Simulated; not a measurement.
# Li2CuO2 (Immm): from the listed cell to zero pressure, part 2 of 4

Where does the pressure of Li2CuO2 (Immm) vanish?

DFT PBE+U (U_eff = 4 eV on Cu 3d), scalar-relativistic, plane waves, PAW.

## 3. The same volume, run 2

File input.yaml:

```yaml
crystal:
  lattice:
    - [-1.43011, 1.827235, 4.6887]
    - [1.43011, -1.827235, 4.6887]
    - [1.43011, 1.827235, -4.6887]
  atoms:
    - { symbol: Li, position: [0.7869, 0.2869, 0.5] }
    - { symbol: Li, position: [0.2131, 0.7131, 0.5] }
    - { symbol: Cu, position: [0.5, 0.0, 0.5], spin: 1.0 }
    - { symbol: O, position: [0.3577, 0.3577, 0.0] }
    - { symbol: O, position: [0.6423, 0.6423, 0.0] }
basis:
  ecutwfc: 420
  ecutrho_ratio: 4
kpoints:
  mp_grid: { grid: [8, 8, 8] }
hamiltonian:
  xc: pbe
  hubbard: { sites: [{ species: Cu, l: d, u_eff: 4.0 }] }
scf:
  occupations: { method: gaussian, width: 0.05 }
  lower_state_search: "off"
output:
  forces: true
  stress: true
  eigenvalues: true
  populations: true
  hubbard: { sites: [{ species: Cu, l: d }] }
magnetization:
  spin_polarized: true
checkpoint:
  read: start.run
  write: ck
  compress: false
  write_wavefunctions: false
  write_every: 100000
```

It reads its starting density from start.run, saved by an earlier run on this cell.

Launch:

```bash
> dft run input.yaml --threads 4 --pin off --max-ram 10240MiB --backend cpu --events-out ev --progress --plain --runs-dir out
```

What it wrote:

```text
Warning: RAYON_NUM_THREADS=4 ignored (pool sized by the plan → 4); use --threads N
basis.fft_grid_basis auto: the FFT boxes are laid along the combinations [[1, 0, 1], [0, 1, 1], [0, 0, 1]] of the cell's own vectors, 3.654, 2.860 and 5.231 Å long. The dense box has 25×20×36 points. Along the cell's own vectors, as sized, it would have 36×36×36, 2.59 times as many. Of the 8 symmetry operations that the crystal satisfies within crystal.symmetry.tolerance (time reversal apart; of a slab, those that keep its plane) the dense box along the cell's own vectors carries 8, and the one as laid loses 6 of those. basis.fft_grid_basis: typed keeps the cell's own vectors: state it where this run's energies or levels are differenced outside the engine with another run's, or held beside a run that keeps those vectors.
Li: projections on atomic orbitals take those of the free atom 1s2 2s1, of charge +0.00 (hamiltonian.pseudopotentials.projection_atoms); the dataset's partial waves leave at most 8.9e-11 of an orbital's norm unspanned inside its sphere
Cu: projections on atomic orbitals take those of the free atom [Ne] 3s2 3p6 3d10 4s1, of charge +0.00 (hamiltonian.pseudopotentials.projection_atoms); the dataset's partial waves leave at most 2.0e-6 of an orbital's norm unspanned inside its sphere
O: projections on atomic orbitals take those of the free atom [He] 2s2 2p4, of charge +0.00 (hamiltonian.pseudopotentials.projection_atoms); the dataset's partial waves leave at most 1.9e-8 of an orbital's norm unspanned inside its sphere
Engine: dft, x86_64-unknown-linux-gnu
Pseudopotentials: kind: paw
Pseudopotential: Li, paw, valence charge 3, recommended cutoff 420 eV (normal), Li.paw
Pseudopotential: Cu, paw, valence charge 19, recommended cutoff 420 eV (normal), Cu.paw
Pseudopotential: O, paw, valence charge 6, recommended cutoff 420 eV (normal), O.paw
Functional definition: PBE
  parameter kappa = 0.804
  parameter beta = 0.06672455060314922
  exchange = pbe_x(kappa = kappa, mu = beta*pi^2/3)
  correlation = pbe_c(beta = beta)
Crystal: 5 atoms, lattice volume = 49.009 Å³
Basis set: ecut = 420 eV, 949 PW (Γ), FFT grids on a1+a3, a2+a3, a3, exchange–correlation on 50×40×72 points (8 copies of the dense FFT grid, shifted against one another)
Bands: 24, of which v1, the nominal top of the filled ones, is band 19 counted from 1 (18 counted from 0)
Symmetry: 8 space group operations
Space group: Immm (ITA 71), of the structure as read, at distance tolerance 3.7e-5 Å
Magnetic group: BNS 71.533 (UNI 631), of the structure as read, at distance tolerance 3.7e-5 Å
k-points: 95 of 512
Non-local potential: Li, projectors of the file, l = 0: 3, l = 1: 2, l = 2: 1
Non-local potential: Cu, projectors of the file, l = 0: 3, l = 1: 2, l = 2: 3, l = 3: 1
Non-local potential: O, projectors of the file, l = 0: 2, l = 1: 2, l = 2: 1
PAW form: soft (Blöchl's): semilocal exchange-correlation on the pseudo side does not see the compensation charge
PAW one-centre angular grid: Li, 110 points (default); XC on 64 Gauss nodes
PAW one-centre angular grid: Cu, 590 points (default); XC on 64 Gauss nodes
PAW one-centre angular grid: O, 110 points (default); XC on 64 Gauss nodes
Initial density: read from a saved state, or passed on in memory by an earlier SCF of this step, an earlier step, the calling program or the single point that the run made first
Stability of the state it starts from, as read at its close in the collinear treatment: not read negative (Ritz values of 1 − χ₀K, real part plus size of imaginary part, from 0.80 to 0.89, by its mixing steps under the symmetry group of the SCF that read it); its run was given moments
Starting moments: Σ|m| = 1 μB on 1 of 5 sites; this step starts from the density that it was given
Initial wavefunctions: pseudopotential atomic-orbital guess
Functional: x = pbe(κ = 0.804, μ = 0.2195149727645171), c = pbe(β = 0.06672455060314922)
iter 1 solved again at ethr=7.28e-8 eV; its pass at ethr=3.10e-3 eV (dr2=2.69e-5 eV) is discarded
SCF iter   1: F=—  HF=-8170.712588 eV  |F-HF|=—  |Δ(HF+E_count)|=         —  Δρ=1.29e-5 (↑1.29e-5 ↓8.16e-6)  dr2=1.19e-7  dr2_m=1.31e-8  M=1.000 μB ∫|m|=1.091 μB  β_m=0.30  ethr=7.28e-8  ⟨swp⟩=3.0  Hψ=29902  notcnv=0
preconditioner: auto → none  [insulator: Δε(μ)=0.690 eV  Ē_g=13.437 eV  σ=0.050 eV  W_gap=1.00  n_scr=10 (ndim 8)  ℏωp=26.5 eV  f_vac=0.100  D(μ)=0.00/eV (n_scr^D=0)  ε∞_Penn≈4.9]
iter 2 did not close the SCF: its close was put off for a magnetic moment that had not settled (scf_convergence_deferred on its scf_iter line)
SCF iter   2: F=-8170.712588 eV  HF=-8170.712588 eV  |F-HF|=2.00e-8  |Δ(HF+E_count)|=   1.51e-9  Δρ=7.28e-6 (↑7.28e-6 ↓5.50e-6)  dr2=2.15e-8  dr2_m=8.65e-9  M=1.000 μB ∫|m|=1.091 μB  β_m=0.36  ethr=2.70e-10  ⟨swp⟩=4.1  Hψ=18542  notcnv=0
SCF iter   3: F=-8170.712588 eV  HF=-8170.712588 eV  |F-HF|=7.86e-9  |Δ(HF+E_count)|=   1.43e-8  Δρ=4.84e-6 (↑4.84e-6 ↓2.43e-6)  dr2=5.76e-9  dr2_m=3.54e-9  M=1.000 μB ∫|m|=1.091 μB  ethr=5.80e-11  ⟨swp⟩=2.0  Hψ=13249  notcnv=0
SCF 1 converged in 3 iterations: F = -8170.712588 eV  dr2 = 5.76e-9
SCF converged after 3 iterations
Magnetization: 1.0000 μB (19.0000 up, 18.0000 down)
Absolute magnetization: 1.0784 μB (∫|ρ↑−ρ↓|, with the PAW one-centre terms)
Spin contamination: 0.0015 ħ² per cell (⟨S²⟩ above its minimum at these occupations)
Per-site moments (μB) at R_I (Å): [(0.00511380989080271, 0.8019468298380016), (0.00511380989080272, 0.8019468298380016), (0.598585837907197, 0.8068407946907185), (0.18090673387445266, 0.8019468298380016), (0.1809067338744526, 0.8019468298380016)]
Free energy (F): -8170.712588 eV
Harris-Foulkes:  -8170.712588 eV  (|F-HF|=7.86e-9)
Internal energy: -8170.712588 eV  (E = F + TS)
E sigma→0 (E₀):  -8170.712588 eV
Fermi energy:    7.139457 eV
--- Per-component energies (eV) ---
  E_band       = -717.293414
  E_kinetic    = 694.612542
  E_local      = -6642.010593  (includes V_loc(G=0)·N_el)
  E_nonlocal   = 418.723271
  E_hartree    = 2851.836336
  E_xc         = -259.585148
  E_vxc        = -332.802949  (∫ρ·V_xc dr)
  E_hubbard    = 0.635697  (on-site DFT+U / exact-exchange correction)
  E_vhub       = -17.480781  (the Hubbard potential's part of the band-sum identity)
  E_paw        = -2017.990728  (= ΣΔE_a)
  E_vpaw       = -542.010943  (= ΣTr[D̂ρ^β])
  E_aug_tail   = 0.005220  (compensation charges beyond the density's cutoff)
  E_ewald      = -3216.939185
  E_smearing   = -0.000000  (= −TS)
  E_closure    = -0.000000  (closes the sum)
  Σ components = -8170.712588   (vs F -8170.712588, Δ=0.00e0)
--- Forces (eV/Å), atoms counted from 1 ---
  atom   1  Li     0.00000000     0.00000000     0.08636397
  atom   2  Li     0.00000000     0.00000000    -0.08636397
  atom   3  Cu     0.00000000     0.00000000     0.00000000
  atom   4  O      0.00000000     0.00000000    -0.40203278
  atom   5  O      0.00000000     0.00000000     0.40203278
  max |Σ_I F_I| component: 0.00e0 eV/Å
--- Stress (GPa, compression-positive) ---
        5.715495       0.000000       0.000000
        0.000000       1.629783       0.000000
        0.000000       0.000000       3.606574
  P = ⅓ Tr σ = 3.6506 GPa (36.506 kbar)
--- Band table (eV; the first three rows and the last of 190) ---
  k-point 0 ↑: bands = ["-106.0278", "-63.6787", "-63.6685", "-62.7903", "-37.3680", "-37.2130", "-11.5207", "-10.5980", "0.1693", "0.2253", "1.4514", "2.1680", "2.5650", "3.4156", "4.0177", "4.3352", "4.7522", "4.7905", "6.2817", "9.0575", "12.5754", "16.8739", "17.2143", "18.2742"]
  k-point 1 ↑: bands = ["-106.0275", "-63.6785", "-63.6707", "-62.7902", "-37.3539", "-37.2218", "-11.4172", "-10.6144", "0.2874", "0.3642", "1.5221", "2.1081", "2.3268", "3.2718", "4.1299", "4.1488", "4.4400", "4.5728", "6.2593", "9.6281", "13.2782", "15.6585", "18.0374", "18.1949"]
  k-point 2 ↑: bands = ["-106.0270", "-63.6779", "-63.6760", "-62.7900", "-37.3201", "-37.2426", "-11.1536", "-10.6544", "0.4708", "0.8522", "1.6874", "1.7349", "1.7773", "3.2219", "3.4426", "3.8932", "4.3934", "4.5689", "6.2376", "10.3288", "14.5579", "15.3101", "17.2226", "17.3326"]
  k-point 94 ↓: bands = ["-105.2168", "-62.6486", "-62.6373", "-62.4973", "-37.3588", "-37.2062", "-10.9968", "-10.5577", "0.8748", "2.1362", "2.6483", "2.9320", "2.9765", "2.9937", "3.6381", "4.1665", "4.6205", "5.5735", "8.5103", "10.3353", "12.7481", "16.5974", "17.6599", "18.4088"]
Occupation matrices written to <dir>
--- Löwdin populations: 5 sites ---
  site symbol       q [e]    m [muB]
     0     Li      2.2846    -0.0002
     1     Li      2.2846    -0.0002
     2     Cu     17.9540     0.5261
     3      O      7.1085     0.2334
     4      O      7.1085     0.2334
  spilling = 0.007023 (of n_electrons = 37.000000)
--- Occupation matrices: 1 shell (run DFT+U table (all-electron-ortho-atomic); ε = 8.84e-4) ---
  Cu2 d_3D: site group D2h (mmm)
  Cu2 d_3D up     Tr n = 4.9628  λ = 0.974 0.994 0.998 0.998 0.999  [x2-y2 0.86 Ag(1.00) | xz 1.00 B2g(1.00) | 3× yz 0.33 Ag(0.33)]
  Cu2 d_3D dn     Tr n = 4.4133  λ = 0.448 0.970 0.998 0.999 0.999  [xz 1.00 B2g(1.00) | x2-y2 0.86 Ag(1.00) | z2 0.86 Ag(1.00) | 2× yz 0.50 B1g(0.50)]
  Tr n, λ and their labels are of the run-group-symmetrised matrices; stabiliser: 8 of 16 elements of G0×{1,Θ} (closed), max defect 1.2e-15 at τ = 1.9e-4
```

Run time: 10 s. Hardware: 4 threads of AMD EPYC (Zen 3), shared host; peak memory 0.58 GiB.

Read off: volume 9.802 Å³/atom, pressure 3.65 GPa, gap on the mesh 0.69 eV, moments in the atoms' spheres Cu 0.60; O 0.18 μB.

(Part 2 of 4 ends here.)
